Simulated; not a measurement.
A run of the program is set up as follows.

input.yaml

```yaml
crystal:
  lattice:
    - [2.1583991894, 1.246152353, 8.2915284248]
    - [-2.1583991894, 1.246152353, 8.2915284248]
    - [0.0, -2.492304706, 8.2915284248]
  atoms:
    - { symbol: Bi, position: [0.607435, 0.607435, 0.607435] }
    - { symbol: Te, position: [0.19482, 0.19482, 0.19482] }
    - { symbol: Te, position: [0.022723, 0.022723, 0.022723] }
    - { symbol: Te, position: [0.776523, 0.776523, 0.776523] }
kpoints:
  mp_grid: { grid: [7, 7, 7] }
  band_path:
    path: [[0.0, 0.0, 0.0], [0.5, 0.0, 0.0], [0.5, 0.181725171, -0.181725171]]
    npoints: 8
scf:
  occupations: { method: fermi_dirac, width: 0.05 }
hamiltonian:
  xc: lda
  pseudopotentials: { kind: all_electron, lapw: { basis_error: 0.002 } }
output:
  forces: true
  stress: true
  eigenvalues: true
```

Potentials or basis: all-electron LAPW, scalar-relativistic.

Launch:

```bash
$ dft run input.yaml --threads 2 --pin off --max-ram 8192MiB --backend cpu --events-out ev --progress --plain --runs-dir out
```

(1) Estimate the band gap along the path.

(2) What does it give for the pressure?

(3) What does it give for the largest force?

Answers

(1) none (metal or under the smearing width).

(2) -3.5 GPa.

(3) 0.117 eV/Å.

Caveat: spin-orbit coupling is left out, which moves the levels of the heavy elements.

The LDA band structure behind this (4 atoms in its input) took 37 s (wall time) on 2 threads of AMD EPYC 7R43 (Zen 3), with a peak memory of 0.61 GiB. The host was shared with other jobs. The program was a development build.
